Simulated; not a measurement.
# LuRu₃B₂

Computed with an electronic-structure code (plane waves, PAW, 500 eV cutoff): r²SCAN, scalar-relativistic, no spin polarisation, 6×6×10 k-mesh, Gaussian smearing of 0.05 eV. The datasets are the program's generated set soft_2.

```
Lu B Ru
1.0
     5.43980    0.00000    0.00000
    -2.71990    4.71100    0.00000
     0.00000    0.00000    3.00807
Lu B Ru
1 2 3
Direct
  0.00000 0.00000 0.00000
  0.33333 0.66667 0.00000
  0.66667 0.33333 0.00000
  0.50000 0.00000 0.50000
  0.50000 0.50000 0.50000
  0.00000 0.50000 0.50000
```

The chain of runs began from a cell as deposited in COD, expanded in volume.

Cell and atoms are those of this level's equilibrium.

The cell has space group P6/mmm (read at 0.01 Å). In it the stress is -0.02, -0.02, 0.05, 0.00, 0.00, 0.00 GPa and the largest force component 0.000 eV/Å. Each change below starts from this cell, without further relaxation. Stress is in GPa, positive in compression, in the order xx, yy, zz, yz, xz, xy; energies are counted from the cell above and are free energies with the smearing's entropy, which match forces and stress in a metal.

Task: One atom was moved along a Cartesian axis, and these forces appeared. Which atom, and about how far?
```tsv
atom	Fx (eV/Å)	Fy	Fz
Lu1	0.057	-0.351	0.000
B2	0.747	0.773	0.000
B3	0.340	0.181	0.000
Ru4	0.376	1.392	0.000
Ru5	2.187	-0.440	0.000
Ru6	-3.708	-1.555	0.000
```

Result: Atom 6 (Ru) is moved by 0.20 Å along x; the energy changes by 362.3 meV per cell.

Task: A single strain component, atoms carried along, gave the stress -0.01, 0.01, 0.07, 0.00, 0.00, -1.17. Which component, and about how large?

Result: An engineering strain of 1 % in xy; the energy changes by 2.8 meV per cell.

Task: All atoms and the cell are disturbed at random:
```
CELL_PARAMETERS angstrom
5.42559 -0.01328 0.01770
-2.72430 4.57081 -0.01245
0.00979 -0.00230 3.06669
ATOMIC_POSITIONS crystal
Lu 0.00034 0.98154 0.04044
B 0.27786 0.60841 0.03320
B 0.67384 0.34400 0.00315
Ru 0.53612 0.02986 0.45027
Ru 0.51633 0.51054 0.48705
Ru 0.99552 0.52565 0.48589
```
Give the energy change, the stress and the forces.

Result: 1174.1 meV per cell; stress 15.34, 14.10, 4.13, -3.92, -2.56, 2.59 GPa.
```
atom  Fx (eV/Å)      Fy      Fz
 Lu1     -0.015   1.179  -0.969
  B2      1.995   1.260  -1.931
  B3     -0.794  -0.526  -1.319
 Ru4     -0.271  -3.276   1.436
 Ru5     -2.901   0.894   0.917
 Ru6      1.987   0.468   1.865
```

Scalar-relativistic only: spin–orbit splittings of the heavy atoms' levels are missing. The cell is a metal with an odd number of electrons, and spin polarisation wasn't tried.

Timing: 4 timed runs behind this (r2SCAN single point; inputs of 6 atoms) needed 18 to 44 s of wall time each, on 4 threads of Intel Xeon Platinum 8259CL (Skylake/Cascade Lake). Launch command: `dft run input.yaml --threads 4 --pin off --max-ram 8192MiB --backend cpu --events-out ev --progress --plain --runs-dir out`. The hosts were shared, so the times are rough. The program was a development build.
